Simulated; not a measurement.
**PtRh: the effect of functional**

The system is PtRh.

```
Pt Rh
1.0
     1.37026    0.79112    4.47624
    -1.37026    0.79112    4.47624
     0.00000   -1.58224    4.47624
Pt Rh
1 1
Direct
  0.00000 0.00000 0.00000
  0.50000 0.50000 0.50000
```

The cell comes from a database or a generator and needn't be the stable form of this composition.

Alike in all runs:

* Program: an electronic-structure code
* Task: band structure
* Potentials or basis: all-electron LAPW, scalar-relativistic
* Cutoff: 278 eV (chosen from the basis error)
* Basis error allowed: 0.001 eV/atom
* k mesh: 11 × 11 × 11
* Occupations: fermi-dirac, width 0.05 eV
* Spin: no spin polarisation

| functional | pressure (GPa) |
| --- | --- |
| PBE | 5.3 |
| LDA | -11.0 |
| PBEsol | ? |

Q: What does the run with functional PBEsol give?

A: Pressure -5.4 GPa.

Run times: 3 timed runs behind this (inputs of 2 atoms) took 2.1 to 2.2 min of wall time each, on one thread of Intel Xeon at 2.5 GHz (Skylake/Cascade Lake). The hosts were shared with other jobs. The program was a development build.
